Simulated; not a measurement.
# CuSiO3: the cost of one run

Computed with an electronic-structure code (DFT r²SCAN, scalar-relativistic, plane waves, PAW, unless a step's input says otherwise).

The runs add the D3(BJ) dispersion term to the functional named.

### 1 Starting point

The structure is orthorhombic, space group Pmma (No. 51). Conventional cell: a = 8.598 Å, b = 2.829 Å, c = 4.624 Å, α = 90.00°, β = 90.00°, γ = 90.00°. Si (site symmetry mm2) has 4 O at 1.61 to 1.66 Å as nearest neighbours. Cu (site symmetry 2/m) is surrounded by 4 O at 1.91 Å. O (site symmetry m) has 1 Si at 1.61 Å and 2 Cu at 1.91 Å as nearest neighbours. O (site symmetry mm2) is surrounded by 2 Si at 1.66 Å.

Structure file:

```
CELL_PARAMETERS angstrom
8.59782 0.00000 0.00000
0.00000 2.82864 0.00000
0.00000 0.00000 4.62422
ATOMIC_POSITIONS crystal
Si 0.75000 0.50000 0.91051
Si 0.25000 0.50000 0.08949
Cu 0.50000 0.00000 0.50000
Cu 0.00000 0.00000 0.50000
O 0.59417 0.50000 0.71563
O 0.40583 0.50000 0.28437
O 0.90583 0.50000 0.71563
O 0.09417 0.50000 0.28437
O 0.25000 0.00000 0.90110
O 0.75000 0.00000 0.09890
```

Starting moments: Cu 0.78, -0.78 μB.

### 2 Bands and density of states at the final cell

input.yaml

```yaml
crystal:
  lattice:
    - [8.5978227206, 0.0, 9.62e-08]
    - [0.0, 2.8286377476, 0.0]
    - [5.17e-08, 0.0, 4.6242175799]
  atoms:
    - { symbol: Si, position: [0.7499999946, 0.5, 0.9105110156] }
    - { symbol: Si, position: [0.2500000054, 0.5, 0.0894889844] }
    - { symbol: Cu, position: [0.5, 0.0, 0.5], spin: 0.78 }
    - { symbol: Cu, position: [0.0, 0.0, 0.5], spin: -0.78 }
    - { symbol: O, position: [0.5941675752, 0.5, 0.7156325526] }
    - { symbol: O, position: [0.4058324248, 0.5, 0.2843674474] }
    - { symbol: O, position: [0.9058324193, 0.5, 0.7156325536] }
    - { symbol: O, position: [0.0941675807, 0.5, 0.2843674464] }
    - { symbol: O, position: [0.2500000079, 0.0, 0.9011033191] }
    - { symbol: O, position: [0.7499999921, 0.0, 0.0988966809] }
basis:
  ecutwfc: 500
  ecutrho_ratio: 4
kpoints:
  mp_grid: { grid: [4, 8, 4] }
  band_path:
    path:
      - [[0.0, 0.0, 0.0], [0.5, 0.0, 1.0e-08], [0.5, 0.5, 1.0e-08], [0.0, 0.5, 0.0], [0.0, 0.0, 0.0], [0.0, 0.0, 0.5], [0.5, 0.0, 0.50000001], [0.5, 0.5, 0.50000001], [0.0, 0.5, 0.5], [0.0, 0.0, 0.5]]
      - [[0.5, 0.0, 1.0e-08], [0.5, 0.0, 0.50000001]]
      - [[0.0, 0.5, 0.0], [0.0, 0.5, 0.5]]
      - [[0.5, 0.5, 1.0e-08], [0.5, 0.5, 0.50000001]]
    npoints: 10
hamiltonian:
  xc: r2scan
  dispersion: d3bj
scf:
  occupations: { method: gaussian, width: 0.05 }
  n_extra_bands: 28
output:
  forces: true
  stress: true
  eigenvalues: true
  populations: true
  dos: { projected: true, de: 0.02, nscf_kmesh: { grid: [6, 12, 6] } }
  bader: false
magnetization:
  spin_polarized: true
checkpoint:
  read: start.run
  write: ck
  compress: false
  write_wavefunctions: false
  write_every: 100000
```

The run starts from a saved state of the same cell, the folder start.run.

On the command line:

```bash
$ dft run input.yaml --threads 4 --pin off --max-ram 10240MiB --backend cpu --events-out ev --progress --plain --runs-dir out
```

**Question.** How long does this run take on 4 threads of Intel Xeon at 2.70GHz, shared host, and how much memory does it need?

About 92 s, with a peak of 1.6 GiB.
